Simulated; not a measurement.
# ZrOs (Pm-3m), a vibration from a frozen displacement

The calculation used an electronic-structure code, DFT PBEsol, scalar-relativistic, plane waves, PAW. Settings: plane waves to 420 eV, k-mesh 14×14×14 (Γ-centred), Gaussian smearing 0.15 eV. Spin–orbit coupling is left out, which matters for the heavy elements here. No spin polarisation. Energies are free energies at this smearing, counted from the undisturbed cell; pressure is positive in compression.

The undisturbed cell (as given, not relaxed at this level; it stands at -3.2 GPa, and it needn't be the usual structure):

```xyz
2
Lattice="3.2630 0.0000 0.0000 0.0000 3.2630 0.0000 0.0000 0.0000 3.2630" Properties=species:S:1:pos:R:3 pbc="T T T"
Zr    1.6315    1.6315    1.6315
Os    0.0000    0.0000    0.0000
```

Every Os atom is moved by x along the Cartesian unit vector (-0.577, -0.577, -0.577); the cell and all other atoms stay fixed. The cell's volume is 34.74 Å³; the moved atoms weigh 190.230 u together and the others 91.224 u. Some rows repeat others by symmetry and weren't run.

```csv
x (Å),ΔE (meV/cell),total force on the moved atoms along the move (eV/Å),pressure (GPa)
-0.5000,1072.52,5.1937,15.5083
-0.4375,783.14,4.0977,11.0231
-0.3750,555.91,3.2128,7.1659
-0.3125,376.94,2.5418,3.8569
-0.2500,236.29,1.9659,1.1985
-0.1875,130.44,1.4274,-0.7891
-0.1250,57.11,0.9249,-2.1502
-0.0625,14.15,0.4541,-2.9446
0.0000,0.00,0.0000,-3.2080
0.0625,14.15,-0.4541,-2.9446
0.1250,57.11,-0.9249,-2.1502
0.1875,130.44,-1.4274,-0.7891
0.2500,236.29,-1.9659,1.1985
0.3125,376.94,-2.5418,3.8569
0.3750,555.91,-3.2128,7.1659
0.4375,783.14,-4.0977,11.0231
0.5000,1072.52,-5.1937,15.5083
```

Question: What frequency belongs to this motion?

Answer: The force constant is k = −dF/dx = 7.266 eV/Å², from the parabola through x = -0.0625, 0 and 0.0625. In every cell the moved atoms swing against the rest, so the mass is μ = m₁m₂/(m₁ + m₂) = 61.657 u, and ν̃ = 521.5 cm⁻¹ × √(|k|/μ) = 179 cm⁻¹, at this cell's pressure of -3.2 GPa. To first order in x, and within 1 %, the force on every atom lies along the move and, within each of the two groups, in proportion to the atom's mass, so this is itself a mode at the zone centre of this cell.

Question: How far does the harmonic law reach?

Answer: At x = -0.500 Å, kx²/2 = 908.29 meV against the computed 1072.52 meV (+18.1 %): the well stiffens in this direction at large amplitude.

Question: The pressure changes with x². What does that say about the frequency under compression?

Answer: With E = k(V)x²/2, k ∝ V^(−2γ) and x scaling with the cell as V^(1/3), P − P0 = −∂E/∂V = (2γ − 2/3) ΔE/V. At x = 0.1250 Å, V(P − P0) = 34.74 × 1.05783 / 160.2 eV = 229.38 meV and ΔE = 57.11 meV, so γ = 1/3 + V(P − P0)/(2ΔE) = 2.34. This is the Grüneisen parameter of the motion under uniform scaling of the cell: shrinking the cell evenly by 1 % in volume raises the frequency by about 2.34 %.

In a metal these slopes depend on the k mesh and the smearing.

Cost: 9 of the runs behind this (PBEsol single point; inputs of 2 atoms) needed 5.6 to 25 s of wall time each (median 16 s), on one thread of Arm Neoverse V1. Launch command: `dft run input.yaml --threads 1 --pin off --max-ram 2560MiB --backend cpu --events-out ev --progress --plain --runs-dir out`. The hosts were shared, so the times are rough. The program was a development build.
